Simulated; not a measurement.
**LiBr: the gap against volume**

LiBr, P6_3mc, a = 4.156 Å, c = 6.695 Å. This isn't the usual stable structure of the compound. The program: r2SCAN, PAW, 500 eV, Γ-centred 6×6×4 mesh on 4 atoms, Gaussian smearing 0.02 eV; no spin polarisation. Shape and atoms are relaxed at each volume; x = ln(V/V0) with V0 = 25.034 Å³/atom. The gap is read at the mesh points alone.

```
      x gap y (eV)
-0.0619       5.824
-0.0305       5.729
 0.0000       5.641
 0.0296           ?
 0.0583       5.482
```

Task: Fit a straight line to the other rows, give the volume deformation potential of the gap and its pressure coefficient, and predict the missing gap. B0 = 21.0 GPa.

Result: Means x = -0.008525, y = 5.6690; Σ(Δx)² = 0.007870, ΣΔxΔy = -0.02233; the slope is their ratio. y = 5.6448 − 2.8369 x. The slope is the deformation potential a = dE_g/d ln V = -2.84 eV, and dE_g/dP = −a/B0 = 135 meV/GPa. At x = 0.0296 the fit asked for gives 5.561 eV. The run gave 5.559 eV, so the fit is 0.002 eV too high, within the rms miss on the fitted rows (0.003 eV).

Spin-orbit coupling is left out; it would lift a valence top of Br p states by 0.1 to 0.15 eV. Semilocal functionals give gaps under the measured ones; changes of the gap mostly carry over better.

Cost: 5 runs of about 1.5 core-minutes in all, on Arm Neoverse V2 (shared hosts).